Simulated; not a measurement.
**SnSb: frozen-core PAW against all-electron methods**

```
Sn Sb
1.0
     0.00000    3.06500    3.06500
     3.06500    0.00000    3.06500
     3.06500    3.06500    0.00000
Sn Sb
1 1
Direct
  0.00000 0.00000 0.00000
  0.50000 0.50000 0.50000
```

Atoms are numbered in the order listed.

The cell is COD entry 9008724, as deposited and not checked against the literature; nothing was relaxed.

Spin–orbit coupling is left out, though it moves levels of the heavy atoms by tenths of an eV or more.

Levels of theory: DFT, LDA, PAW with the program's default frozen-core files, scalar-relativistic; DFT, LDA, all-electron LAPW, scalar-relativistic.

For PAW: a Γ-centred 9×9×9 k mesh, Fermi–Dirac smearing of 0.03 eV, cutoff 420 eV, no spin polarisation; the PAW files were made with PBE, and the program remakes their frozen cores for this functional. LAPW targets a basis error of 1 meV/atom. The runs share mesh, smearing and spin set-up. Plane-wave (PAW) pressures include the program's estimate of the Pulay term.

Stress and pressure are positive in compression.

Levels count from the Fermi level.

```
                      quantity     PAW    LAPW
                pressure (GPa)   -2.48   -2.45
highest filled level at Γ (eV)  -0.753  -0.754
  lowest empty level at Γ (eV)   4.548   4.546
highest filled level at K (eV)  -1.661  -1.660
  lowest empty level at K (eV)   4.479   4.479
highest filled level at X (eV)  -2.835  -2.836
  lowest empty level at X (eV)   2.651   2.652
```

Of two timed runs behind this (inputs of 2 atoms), the shorter took 5.1 s of wall time and the longer 14 s, on one thread of Arm Neoverse V2. Launch command: `dft run input.yaml --threads 1 --pin off --max-ram 2048MiB --backend cpu --events-out ev --progress --plain --runs-dir out`. The hosts were shared, and the program was a development build.
